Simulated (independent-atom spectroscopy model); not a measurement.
Neutron scattering length density of MoF₅

Material: MoF₅, density 3.769 g/cm³ (from a DFT-relaxed cell). Computed from tabulated neutron scattering lengths and cross sections; absorption goes as the wavelength, and magnetic scattering is left out.

Wavelength 6 Å.

| Property | Result |
| --- | --- |
| Scattering length density | 4.16 × 10⁻⁶ Å⁻² |
| Critical q | 0.0145 Å⁻¹ |
| Absorption coefficient | 0.100 cm⁻¹ |
| Incoherent coefficient | 0.000523 cm⁻¹ |
| N × coherent cross section (no crystal structure) | 0.306 cm⁻¹ |
| 1/e length, absorption and incoherent | 99.2 mm |
| X-ray scattering length density at Cu Kα (rₑNΣf₁, Henke) | 29.3 × 10⁻⁶ Å⁻² |
